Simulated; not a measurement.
InGaN₂: moving N off its site

InGaN₂, P3m1, a = 3.354 Å, c = 5.500 Å. The structure is a Materials Project entry; whether it is the stable form wasn't checked. The program: PBEsol, PAW, 420 eV, Γ-centred 12×12×6 mesh on 4 atoms, Gaussian smearing 0.03 eV; no spin polarisation.

```
CELL_PARAMETERS angstrom
3.35356 0.00000 0.00000
-1.67678 2.90426 0.00000
0.00000 0.00000 5.49971
ATOMIC_POSITIONS crystal
In 0.00000 0.00000 0.99711
Ga 0.66667 0.33333 0.49592
N 0.66667 0.33333 0.14601
N 0.00000 0.00000 0.60256
```

Atom 4 (N) moves by x along the unit vector (0.000, -0.611, -0.792), with its periodic images; all else is held. y is the free energy of the cell over the start, F the force along the path summed over the moved atoms.

| x (Å) | y (meV) | F (eV/Å) |
| --- | --- | --- |
| -0.4500 | ? | ? |
| -0.3375 | 710.9 | 4.44 |
| -0.2250 | 306.3 | 2.79 |
| -0.1125 | 75.2 | 1.34 |
| 0.0000 | 0.0 | 0.00 |
| 0.1125 | 76.2 | -1.37 |
| 0.2250 | 314.1 | -2.90 |
| 0.3375 | 738.8 | -4.71 |
| 0.3938 | 1033.2 | -5.76 |
| 0.4500 | 1389.2 | -6.93 |

Problem. Fit y = c2 x² + c3 x³ + c4 x⁴ to the energies of the other rows, give the force constant, and predict energy and force of the missing row.

Solution. Least squares on the rows shown. y = 5936.1 x² + 362.58 x³ + 3758.7 x⁴. The force constant is 2 c2 = 11.9 eV/Å² (for all images moving together, not for a lone atom). The force −dy/dx at the missing row is 6.49 eV/Å (computed 6.38). At x = -0.4500 the fit asked for gives 1323.2 meV. The run gave 1316.8 meV, so the fit is 6.4 meV too high, a small miss on the scale of the series.

Cost: 10 runs of about 2.8 core-minutes in all, on Intel Xeon 6975P-C (Granite Rapids) (shared hosts).